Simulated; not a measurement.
**SrPb under changes of volume**

One of the cells (35.656 Å³/atom); the others are scaled copies at fixed shape and fractional positions:

```
CELL_PARAMETERS angstrom
2.50900 -6.11500 0.00000
2.50900 6.11500 0.00000
0.00000 0.00000 4.64800
ATOMIC_POSITIONS crystal
Pb 0.42200 0.57800 0.25000
Pb 0.57800 0.42200 0.75000
Sr 0.13200 0.86800 0.25000
Sr 0.86800 0.13200 0.75000
```

```yaml
Program: an electronic-structure code
Functional: PBE
Potentials_or_basis: built-in PAW
Cutoff: "420 eV (not typed: the program's choice for these potentials)"
k_mesh: 6 × 6 × 6
Occupations: fermi-dirac, width 0.05 eV
Spin: no spin polarisation
```

```csv
volume (Å³/atom),energy over the lowest point (meV/atom),pressure (GPa),largest force (eV/Å)
33.517,59.65,4.8,1.047
34.230,40.57,3.8,0.952
34.943,25.66,2.9,0.864
35.656,14.50,2.1,0.783
36.369,?,?,?
37.082,1.99,0.8,0.637
37.795,0.00,0.2,0.570
```

**Question.** What does the run at 36.369 Å³/atom give?

**Answer.** Energy over the lowest point 6.72 meV/atom; pressure 1.4 GPa; largest force 0.707 eV/Å.

Worked out: A Birch-Murnaghan fit of order 3 (a polynomial in V^(-2/3)) to the other rows has its minimum at 38.00 Å³/atom, just outside them, with B0 = V·E''(V) = 29 GPa and B' = 4.5 at fixed shape and positions, which overstates the stiffness. It gives 6.72 meV/atom at 36.369 Å³/atom, against the run's 6.72, and -dE/dV = 1.4 GPa, against 1.4.

Energies are extrapolated to zero smearing.

Caveats: forces of over 1 eV/Å show positions far from the minimum, so gaps and moduli don't describe the material at rest (some runs).

Run times: 7 timed runs behind this (PBE single point; inputs of 4 atoms) needed 11 to 14 s of wall time each (median 12 s), on one thread of Intel Xeon at 2.3 GHz. Launch command: `dft run input.yaml --threads 1 --pin off --max-ram 3584MiB --backend cpu --events-out ev --progress --plain --runs-dir out`. The hosts were shared, so the times are rough. The program was a development build.
